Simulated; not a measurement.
Runs of the program on InAs. Symmetry: P6_3mc, No. 186, hexagonal system. Conventional cell: a = 4.311 Å, b = 4.311 Å, c = 7.089 Å, α = 90.00°, β = 90.00°, γ = 120.00°. In (site symmetry 3m) has 4 As at 2.64 to 2.65 Å as nearest neighbours. As (site symmetry 3m) is surrounded by 4 In at 2.64 to 2.65 Å. Measurements of this composition are mostly on another form, of space group No. 216.

| task | level | cell | k mesh | cutoff (eV) | points for each segment of the path | atoms under strain | gap on the mesh (eV) | pressure (GPa) | V0 of scaled cells (Å³/atom) | B0 (GPa) |
| --- | --- | --- | --- | --- | --- | --- | --- | --- | --- | --- |
| band structure | rPW86-PBE | as given | 7 × 7 × 4 | 420 | 14 | - | none | 4.5 | - | - |
| equation of state | PBEsol | as given | 7 × 7 × 4 | 420 | - | - | - | - | 28.19 | (a) |
| equation of state | RPBE+D4 | as given | 7 × 7 × 4 | 420 | - | - | - | - | (b) | 53 |
| relaxation of cell and atoms | r2SCAN | relaxed | 7 × 7 × 4 | 500 | - | - | - | 0.0 | - | - |
| elastic constants | LDA | as given | 6 × 6 × 3 | 420 | - | relaxed | none | -2.2 | - | - |

Alike in all rows: potentials or basis built-in PAW; no spin polarisation; smearing fermi-dirac 0.05 eV.

Question: Estimate the missing entries.

Answer: (a) 55; (b) 28.43.

Caveats: the PAW data sets come from PBE, with cores solved anew for the run's functional, which leaves a small shift of forces and pressure (some runs); this crystal is a semiconductor, whose small gap the functional closes, so the metal is an error of the method (some runs); the cell was scaled at fixed shape and fractional positions, which overstates the stiffness of a crystal with free parameters, most of all of layers and chains (some runs); spin-orbit coupling is left out, which moves the levels of the heavy elements (some runs); the potentials were made for another functional, which shifts forces and pressure (some runs); the plane-wave basis is chosen anew once the cell has moved, so the energies of steps on either side of that aren't comparable (some runs); elastic constants of metals need much finer meshes, so these are rough (some runs).

A k mesh can miss the band edges, and the runs leave out spin-orbit coupling on As, In.

A gap of «none» marks a metal or a gap under the smearing width.

Runs at the PBE level aren't shown here.

Wall times with 4 atoms in the input: rPW86-PBE band structure, 45 s; r2SCAN cell relaxation, 70 s; RPBE+D4 equation of state, 1.7 min; PBEsol equation of state, 1.8 min; LDA elastic-constant run, 5.5 min. They ran on 2 threads of Intel Xeon at 2.5 GHz (Skylake/Cascade Lake). Launch command of the longest: `dft run input.yaml --threads 2 --pin off --max-ram 5120MiB --backend cpu --events-out ev --progress --plain --runs-dir out`. Each time covers all that its run computed. The hosts were shared with other jobs. The program was a development build.
